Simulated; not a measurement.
## PbO (Litharge): the effect of functional

PbO (Litharge):

```
Pb O
1.0
     3.93607    0.00000    0.00000
     0.00000    3.93607    0.00000
     0.00000    0.00000    4.94229
Pb O
2 2
Direct
  0.50000 0.00000 0.76000
  0.00000 0.50000 0.24000
  0.50000 0.50000 0.00000
  0.00000 0.00000 0.00000
```

The cell isn't the ideal one: volume scaled by 0.96.

Alike in all runs:

- Program: an electronic-structure code
- Task: single point
- Potentials or basis: built-in PAW
- k mesh: 7 × 7 × 6
- Occupations: fermi-dirac, width 0.05 eV
- Spin: no spin polarisation

```tsv
functional	cutoff	gap on the mesh (eV)	pressure (GPa)	largest force (eV/Å)
LDA	420 eV (not typed: the program's choice for these potentials)	1.32	-0.2	0.07
r2SCAN	500 eV (not typed: the program's choice for these potentials)	?	?	?
PBE	420 eV (not typed: the program's choice for these potentials)	1.34	6.9	0.55
```

What does the run with functional r2SCAN give?

gap on the mesh 1.64 eV; pressure 3.5 GPa; largest force 0.17 eV/Å.

Caveats: odd divisions of the mesh miss points on the zone boundary, where band edges often lie, so the gap on the mesh can be too wide; spin-orbit coupling is left out, which as a rule narrows the gap of such compounds by several tenths of an eV; the PAW data sets come from PBE, with cores solved anew for the run's functional, which leaves a small shift of forces and pressure (some runs).

A k mesh can miss the band edges.

Wall times with 4 atoms in the input: PBE single point, 1.4 s; LDA single point, 1.6 s; r2SCAN single point, 3.6 s. They ran on 2 threads of Intel Xeon Platinum 8488C (Sapphire Rapids). Launch command: `dft run input.yaml --threads 2 --pin off --max-ram 5632MiB --backend cpu --events-out ev --progress --plain --runs-dir out`. The times give a sense of scale, and aren't a controlled comparison. The hosts were shared, and the program was a development build.
